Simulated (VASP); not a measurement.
A run of VASP 6.6.1 is set up as follows.

The input INCAR:

```
PREC = Accurate ; ENCUT = 520
EDIFF = 1E-6 ; ISMEAR = 0
SIGMA = 0.1 ; LREAL = F
LASPH = T ; NELM = 150
ALGO = Fast ; ISIF = 2
LWAVE = F ; LCHARG = T
ISPIN = 2 ; MAGMOM = 1 1 1 0 0 0 0 0 0
LORBIT = 11 ; LMAXMIX = 4
GGA = PE ; IVDW = 12
LELF = T ; LVHAR = T
NBANDS = 50
```

File KPOINTS:

```
Automatic mesh
0
Gamma
  6 6 1
```

POSCAR

```
TiS2
1.0
    3.4257416928      0.0000000000      0.0000000000
   -1.7128708464      2.9667793328      0.0000000000
    0.0000000000      0.0000000000     18.0517644910
Ti S
3 6
Direct
    0.3333333300      0.6666666700      0.4997876100
    0.3333333300      0.6666666700      0.8370816300
    0.3333333300      0.6666666700      0.1631408900
    0.6666666700      0.3333333300      0.5774550400
    0.6666666700      0.3333333300      0.9146824800
    0.6666666700      0.3333333300      0.2408794600
    0.0000000000      0.0000000000      0.7592838100
    0.0000000000      0.0000000000      0.0855946800
    0.0000000000      0.0000000000      0.4220943900
```

Potentials or basis: VASP PAW PBE potentials, release 64 (Ti_sv, S).

Launch:

```bash
$ cat potpaw_PBE.64/Ti_sv/POTCAR potpaw_PBE.64/S/POTCAR > POTCAR
$ mpirun -np 1 vasp_std > vasp.out
```

**Question.** Predict the net moment.

**Answer.** 0.00 μB per cell.

**Question.** What does it give for the pressure?

**Answer.** -2.2 GPa.

**Question.** Estimate the band gap on the k mesh.

**Answer.** 0.05 eV.

Stress tensor (GPa, compression positive):
```
-2.68  0.00  0.00
 0.00 -2.68  0.00
 0.00  0.00 -1.29
```

Caveat: an odd mesh through Γ misses points on the zone boundary, where band edges often lie. Expect the measured gap to be larger: semilocal functionals such as PBE lack the derivative discontinuity.

The PBE+D3(BJ) single point behind this (9 atoms in its input) needed 10 min on one MPI rank of AMD EPYC 7R13 (Zen 3). The host was shared with other jobs, which can slow a run.
